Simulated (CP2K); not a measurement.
# BW (Cmcm) in CP2K: settings compared

The runs below take BW through band structure, with LDA, PBEsol, M06-L.

Program: CP2K 2026.2. These are calculated values, not measurements. Logs are shortened: lines on timing, memory, paths and dates and some standing lists are left out, and cuts for length are marked.

## (1) The crystal as given

It takes space group Cmcm (No. 63, orthorhombic). The conventional cell has a = 3.162 Å, b = 8.482 Å, c = 3.095 Å, α = 90.00°, β = 90.00°, γ = 90.00°. W (site symmetry m2m) has 7 B at 2.32 to 2.50 Å as nearest neighbours. B (site symmetry m2m) is surrounded by 2 B at 1.86 Å.

The cell comes from a database or a generator and needn't be the stable form of this composition.

## (2) Band structure, LDA

bw_bands.inp

```
&GLOBAL
  PROJECT bw_bands
  RUN_TYPE ENERGY_FORCE
  PRINT_LEVEL LOW
&END GLOBAL
&FORCE_EVAL
  METHOD QS
  STRESS_TENSOR ANALYTICAL
  &DFT
    BASIS_SET_FILE_NAME BASIS_MOLOPT_UZH
    POTENTIAL_FILE_NAME POTENTIAL_UZH
    &MGRID
      CUTOFF 675
      REL_CUTOFF 60
      NGRIDS 5
    &END MGRID
    &QS
      METHOD GPW
      EPS_DEFAULT 1.0E-9
    &END QS
    &KPOINTS
      SCHEME MONKHORST-PACK 9 9 9
      GAMMA_CENTERED T
      SYMMETRY T
      SYMMETRY_BACKEND SPGLIB
    &END KPOINTS
    &SCF
      SCF_GUESS ATOMIC
      EPS_SCF 1.0E-6
      MAX_SCF 100
      ADDED_MOS 20
      CHOLESKY OFF
      EPS_EIGVAL 1.0E-7
      &DIAGONALIZATION ON
        ALGORITHM STANDARD
      &END DIAGONALIZATION
      &MIXING ON
        METHOD BROYDEN_MIXING
        ALPHA 0.4
        BETA 1.5
        NBUFFER 8
      &END MIXING
      &SMEAR ON
        METHOD FERMI_DIRAC
        ELECTRONIC_TEMPERATURE [K] 580.226
      &END SMEAR
    &END SCF
    &XC
      &XC_FUNCTIONAL
        &LDA_X
        &END LDA_X
        &LDA_C_PW
        &END LDA_C_PW
      &END XC_FUNCTIONAL
    &END XC
    &PRINT
      &KPOINTS ON
      &END KPOINTS
      &MULLIKEN ON
      &END MULLIKEN
      &MO ON
        ENERGIES T
        OCCUPATION_NUMBERS T
        &EACH
          QS_SCF 0
        &END EACH
        ADD_LAST NUMERIC
      &END MO
      &BAND_STRUCTURE
        FILE_NAME bands.bs
        ADDED_MOS 6
        &KPOINT_SET
          UNITS B_VECTOR
          NPOINTS 6
          SPECIAL_POINT GAMMA 0.00000000 0.00000000 0.00000000
          SPECIAL_POINT X 0.28473697 0.28473697 0.00000000
          SPECIAL_POINT S 0.00000000 0.50000000 0.00000000
          SPECIAL_POINT R 0.00000000 0.50000000 0.50000000
          SPECIAL_POINT A 0.28473697 0.28473697 0.50000000
          SPECIAL_POINT Z 0.00000000 0.00000000 0.50000000
          SPECIAL_POINT GAMMA 0.00000000 0.00000000 0.00000000
          SPECIAL_POINT Y -0.50000000 0.50000000 0.00000000
          SPECIAL_POINT X1 -0.28473697 0.71526303 0.00000000
          SPECIAL_POINT A1 -0.28473697 0.71526303 0.50000000
          SPECIAL_POINT T -0.50000000 0.50000000 0.50000000
          SPECIAL_POINT Y -0.50000000 0.50000000 0.00000000
        &END KPOINT_SET
        &KPOINT_SET
          UNITS B_VECTOR
          NPOINTS 6
          SPECIAL_POINT Z 0.00000000 0.00000000 0.50000000
          SPECIAL_POINT T -0.50000000 0.50000000 0.50000000
        &END KPOINT_SET
      &END BAND_STRUCTURE
    &END PRINT
  &END DFT
  &SUBSYS
    &CELL
      A 4.5261822966 0.0000000000 0.0000000000
      B -3.4218237857 2.9626758448 0.0000000000
      C 0.0000000000 0.0000000000 3.0951265000
      PERIODIC XYZ
    &END CELL
    &COORD
      SCALED
      W   0.1446147700 0.8553852300 0.2500000000
      W   0.8553852300 0.1446147700 0.7500000000
      B   0.4389781600 0.5610218400 0.2500000000
      B   0.5610218400 0.4389781600 0.7500000000
    &END COORD
    &KIND W
      BASIS_SET TZVP-MOLOPT-PBE-GTH-q14
      POTENTIAL GTH-PBE-q14
    &END KIND
    &KIND B
      BASIS_SET TZVP-MOLOPT-PBE-GTH-q3
      POTENTIAL GTH-PBE-q3
    &END KIND
    &PRINT
      &ATOMIC_COORDINATES ON
      &END ATOMIC_COORDINATES
      &CELL ON
      &END CELL
    &END PRINT
  &END SUBSYS
  &PRINT
    &FORCES ON
    &END FORCES
    &STRESS_TENSOR ON
    &END STRESS_TENSOR
  &END PRINT
&END FORCE_EVAL
```

Potentials or basis: POTENTIAL_UZH W GTH-PBE-q14, B GTH-PBE-q3; TZVP-MOLOPT-PBE-GTH basis.

Command:

```sh
> OMP_NUM_THREADS=1 cp2k.psmp -i bw_bands.inp -o bw_bands.out
```

bw_bands.out:

```text

 CP2K| version string:                                       CP2K version 2026.2
 CP2K| Input file name                                              bw_bands.inp

 GLOBAL| Force Environment number                                              1
 GLOBAL| Basis set file name                                    BASIS_MOLOPT_UZH
 GLOBAL| Potential file name                                       POTENTIAL_UZH
 GLOBAL| MM Potential file name                                     MM_POTENTIAL
 GLOBAL| Coordinate file name                                      __STD_INPUT__
 GLOBAL| Method name                                                        CP2K
 GLOBAL| Project name                                                   bw_bands
 GLOBAL| Run type                                                   ENERGY_FORCE
 GLOBAL| FFT library                                                       FFTW3
[... 6 lines left out ...]
 GLOBAL| Total number of message passing processes                             1
 GLOBAL| Number of threads for this process                                    1
 GLOBAL| CPU model name                                                  UNKNOWN

 CELL| Volume [angstrom^3]:                                            41.504442
 CELL| Vector a [angstrom]:       4.526     0.000     0.000   |a| =     4.526182
 CELL| Vector b [angstrom]:      -3.422     2.963     0.000   |b| =     4.526182
 CELL| Vector c [angstrom]:       0.000     0.000     3.095   |c| =     3.095127
 CELL| Angle (b,c), alpha [degree]:                                    90.000000
 CELL| Angle (a,c), beta  [degree]:                                    90.000000
 CELL| Angle (a,b), gamma [degree]:                                   139.113404
 CELL| Numerically orthorhombic:                                              NO
 CELL| Periodicity                                                           XYZ

 CELL_REF| Volume [angstrom^3]:                                        41.504442
 CELL_REF| Vector a [angstrom     4.526     0.000     0.000   |a| =     4.526182
 CELL_REF| Vector b [angstrom    -3.422     2.963     0.000   |b| =     4.526182
 CELL_REF| Vector c [angstrom     0.000     0.000     3.095   |c| =     3.095127
 CELL_REF| Angle (b,c), alpha [degree]:                                90.000000
 CELL_REF| Angle (a,c), beta  [degree]:                                90.000000
 CELL_REF| Angle (a,b), gamma [degree]:                               139.113404
 CELL_REF| Numerically orthorhombic:                                          NO
 CELL_REF| Periodicity                                                       XYZ
[... 10 lines left out ...]

  Total number of            - Atomic kinds:                                   2
                             - Atoms:                                          4
                             - Shell sets:                                     4
                             - Shells:                                        36
                             - Primitive Cartesian functions:                 22
                             - Cartesian basis functions:                    118
                             - Spherical basis functions:                    104

  Maximum angular momentum of- Orbital basis functions:                        3
                             - Local part of the GTH pseudopotential:          2
                             - Non-local part of the GTH pseudopotential:      4

 MODULE QUICKSTEP: ATOMIC COORDINATES IN ANGSTROM

   Atom Kind Element         X             Y             Z       Z(eff)     Mass
      1    1 W    74     -2.272425      2.534229      0.773782  14.0000 183.8400
      2    1 W    74      3.376783      0.428447      2.321345  14.0000 183.8400
      3    2 B     5      0.067177      1.662126      0.773782   3.0000  10.8110
      4    2 B     5      1.037181      1.300550      2.321345   3.0000  10.8110

 SCF PARAMETERS         Density guess:                                    ATOMIC
                        --------------------------------------------------------
                        max_scf:                                             100
[... 7 lines left out ...]
                        --------------------------------------------------------
                        level_shift [a.u.]:                             0.000000
                        added MOs                                        20    0
                        --------------------------------------------------------
                        Mixing method:                            BROYDEN_MIXING
[... 11 lines left out ...]
 *******************************************************************************
 BRILLOUIN| K-point scheme                                        Monkhorst-Pack
 BRILLOUIN| K-Point grid                                             9    9    9
 BRILLOUIN| Gamma-centered k-point mesh                                     ON
 BRILLOUIN| K-point symmetry accuracy                               0.100000E-05
[... 84 lines left out ...]
  Self energy of the core charge distribution:               -216.76445441558678
  Core Hamiltonian energy:                                     48.45915959148910
  Hartree energy:                                              43.99237287122244
  Exchange-correlation energy:                                -17.52701936066095
  Electronic entropic energy:                                  -0.00043785363198
  Fermi energy:                                                 0.58931038072719

  Total energy:                                              -141.84037913802987
  Total energy (extrapolated to T->0):                       -141.84016021121388

 MO| EIGENVALUES AND OCCUPATION NUMBERS FOR K POINT 1
 MO|
 MO|  Index      Eigenvalue [a.u.]        Eigenvalue [eV]             Occupation
 MO|      1              -2.132615             -58.031404               2.000000
 MO|      2              -2.132350             -58.024183               2.000000
 MO|      3              -0.851810             -23.178935               2.000000
 MO|      4              -0.851298             -23.165001               2.000000
 MO|      5              -0.833785             -22.688439               2.000000
 MO|      6              -0.831093             -22.615180               2.000000
[... 29 lines left out ...]
 MO|     36               1.426383              38.813860               0.000000
 MO|     37               1.469613              39.990213               0.000000
 MO| Sum:                                                              36.000000
 MO| E(Fermi):            0.589310 a.u.         16.035951 eV
 MO| Band gap:            0.041766 a.u.          1.136517 eV

 MO| EIGENVALUES AND OCCUPATION NUMBERS FOR K POINT 2
 MO|
 MO|  Index      Eigenvalue [a.u.]        Eigenvalue [eV]             Occupation
 MO|      1              -2.132969             -58.041044               2.000000
 MO|      2              -2.132206             -58.020289               2.000000
 MO|      3              -0.849401             -23.113379               2.000000
 MO|      4              -0.848040             -23.076332               2.000000
 MO|      5              -0.836535             -22.763282               2.000000
 MO|      6              -0.828849             -22.554118               2.000000
[... 29 lines left out ...]
 MO|     36               1.430957              38.938326               0.000000
 MO|     37               1.434069              39.022989               0.000000
 MO| Sum:                                                              35.300518
 MO| E(Fermi):            0.589310 a.u.         16.035951 eV
 MO| Band gap:            0.073779 a.u.          2.007637 eV

 MO| EIGENVALUES AND OCCUPATION NUMBERS FOR K POINT 3
 MO|
 MO|  Index      Eigenvalue [a.u.]        Eigenvalue [eV]             Occupation
 MO|      1              -2.133338             -58.051068               2.000000
 MO|      2              -2.132169             -58.019262               2.000000
 MO|      3              -0.845023             -22.994234               2.000000
 MO|      4              -0.843233             -22.945550               2.000000
 MO|      5              -0.838708             -22.822398               2.000000
 MO|      6              -0.827260             -22.510882               2.000000
[... 502 lines left out ...]
 MO|     36               1.401653              38.140916               0.000000
 MO|     37               1.448044              39.403289               0.000000
 MO| Sum:                                                              34.057871
 MO| E(Fermi):            0.589310 a.u.         16.035951 eV

 [... the levels of further k-points ...]

 !-----------------------------------------------------------------------------!
                     Mulliken Population Analysis

 #  Atom  Element  Kind  Atomic population                           Net charge
       1     W        1         14.643056                             -0.643056
       2     W        1         14.643058                             -0.643058
       3     B        2          2.356935                              0.643065
       4     B        2          2.356950                              0.643050
 # Total charge                             34.000000                  0.000000

 !-----------------------------------------------------------------------------!

 KPOINTS| Band Structure Calculation
 KPOINTS| Number of k-point sets                                               2
 KPOINTS| Number of added MOs/bands                                            6
 KPOINTS| Number of k-points in set    1                                      67
 KPOINTS| In units of b-vector [2pi/Bohr]
 KPOINTS| Special point     1       GAMMA     0.000000     0.000000     0.000000
 KPOINTS| Special point     2           X     0.284737     0.284737     0.000000
 KPOINTS| Special point     3           S     0.000000     0.500000     0.000000
 KPOINTS| Special point     4           R     0.000000     0.500000     0.500000
 KPOINTS| Special point     5           A     0.284737     0.284737     0.500000
 KPOINTS| Special point     6           Z     0.000000     0.000000     0.500000
 KPOINTS| Special point     7       GAMMA     0.000000     0.000000     0.000000
 KPOINTS| Special point     8           Y    -0.500000     0.500000     0.000000
 KPOINTS| Special point     9          X1    -0.284737     0.715263     0.000000
 KPOINTS| Special point    10          A1    -0.284737     0.715263     0.500000
 KPOINTS| Special point    11           T    -0.500000     0.500000     0.500000
 KPOINTS| Special point    12           Y    -0.500000     0.500000     0.000000
 KPOINTS| Number of k-points in set    2                                       7
 KPOINTS| In units of b-vector [2pi/Bohr]
 KPOINTS| Special point     1           Z     0.000000     0.000000     0.500000
 KPOINTS| Special point     2           T    -0.500000     0.500000     0.500000

 ENERGY| Total FORCE_EVAL ( QS ) energy [hartree]           -141.840378305885451

 FORCES| Atomic forces [hartree/bohr]
 FORCES|   Atom     x               y               z               |f|
 FORCES|      1  1.55381161E-03 -5.79565761E-04 -2.62875812E-08   1.65838083E-03
 FORCES|      2 -1.55381203E-03  5.79566625E-04  2.60862452E-08   1.65838153E-03
 FORCES|      3 -1.79430222E-03  6.69086380E-04 -7.39685133E-09   1.91499270E-03
 FORCES|      4  1.79430264E-03 -6.69087244E-04  7.59800158E-09   1.91499340E-03
 FORCES| Sum     7.12652160E-13 -1.35710887E-13 -1.85695223E-13
 FORCES| Total atomic force                                       7.48847956E-13

 STRESS| Analytical stress tensor [bar]
 STRESS|                        x                   y                   z
 STRESS|      x       -6.85809463595E+04   1.06311967841E+03  -2.06063539281E-02
 STRESS|      y        1.06311967841E+03  -6.61249220721E+04   8.00208732047E-02
 STRESS|      z       -2.06063539281E-02   8.00208732047E-02  -6.60668936117E+04
 STRESS| 1/3 Trace                                            -6.69242540144E+04
 STRESS| Determinant                                          -2.99532728559E+14

 STRESS| Eigenvectors and eigenvalues of the analytical stress tensor [bar]
 STRESS|                        1                   2                   3
 STRESS| Eigenvalues  -6.89771993660E+04  -6.60668936245E+04  -6.57286690528E+04
 STRESS|      x           0.937027660802     -0.000085210674      0.349255144029
 STRESS|      y          -0.349255154046     -0.000182122275      0.937027643244
 STRESS|      z           0.000016237616      0.999999979785      0.000200413877
```

Run time: 2.9 min. Hardware: 1 thread of Arm Neoverse V1, shared host; peak memory 0.61 GiB.

What came out:

```
Free energy            : -3859.6730 eV
Pressure               : -6.7 GPa
Largest force          : 0.098 eV/Å
Band gap on the k mesh : none (metal or under the smearing width)
Mulliken charges       : W -0.64; B +0.64 e
```

Forces on the atoms (eV/Å):
```
W    0.080 -0.030  0.000
W   -0.080  0.030  0.000
B   -0.092  0.034  0.000
B    0.092 -0.034  0.000
```

Levels at the corners of the path, in eV from the Fermi level:
| point | band 14 | band 15 | band 16 | band 17 | band 18 | band 19 | band 20 | band 21 |
| --- | --- | --- | --- | --- | --- | --- | --- | --- |
| Γ | -4.58 | -2.86 | -1.34 | -0.78 | -0.01 | 1.16 | 1.17 | 2.21 |
| X | -4.05 | -2.55 | -2.50 | -1.57 | -0.71 | 1.38 | 2.35 | 2.45 |
| S | -4.43 | -3.14 | -2.47 | -0.67 | -0.08 | 1.34 | 1.48 | 2.41 |
| R | -5.22 | -3.17 | -3.17 | 2.25 | 2.25 | 2.81 | 2.81 | 5.68 |
| A | -5.10 | -2.99 | -2.99 | 1.56 | 1.56 | 2.70 | 2.70 | 5.40 |
| Z | -5.21 | -3.81 | -3.81 | 2.19 | 2.19 | 2.43 | 2.43 | 3.34 |
| Γ | -4.58 | -2.86 | -1.34 | -0.78 | -0.01 | 1.16 | 1.17 | 2.21 |
| Y | -4.77 | -3.69 | -0.66 | -0.23 | 0.81 | 0.84 | 2.03 | 2.14 |
| X1 | -4.05 | -2.55 | -2.50 | -1.57 | -0.71 | 1.38 | 2.35 | 2.45 |
| A1 | -5.10 | -2.99 | -2.99 | 1.56 | 1.56 | 2.70 | 2.70 | 5.40 |
| T | -4.00 | -3.37 | -3.37 | -1.19 | -1.19 | -0.05 | -0.05 | 2.55 |
| Y | -4.77 | -3.69 | -0.66 | -0.23 | 0.81 | 0.84 | 2.03 | 2.14 |
| Z | -5.21 | -3.81 | -3.81 | 2.19 | 2.19 | 2.43 | 2.43 | 3.34 |
| T | -4.00 | -3.37 | -3.37 | -1.19 | -1.19 | -0.05 | -0.05 | 2.55 |

Caveat: Mulliken charges move with the basis; the potentials were made for another functional, which shifts forces and pressure; spin-orbit coupling is left out, which moves the levels of the heavy elements; the basis of atomic orbitals isn't converged, which shifts pressures, moduli and gaps.

[end of part 1 of 2]
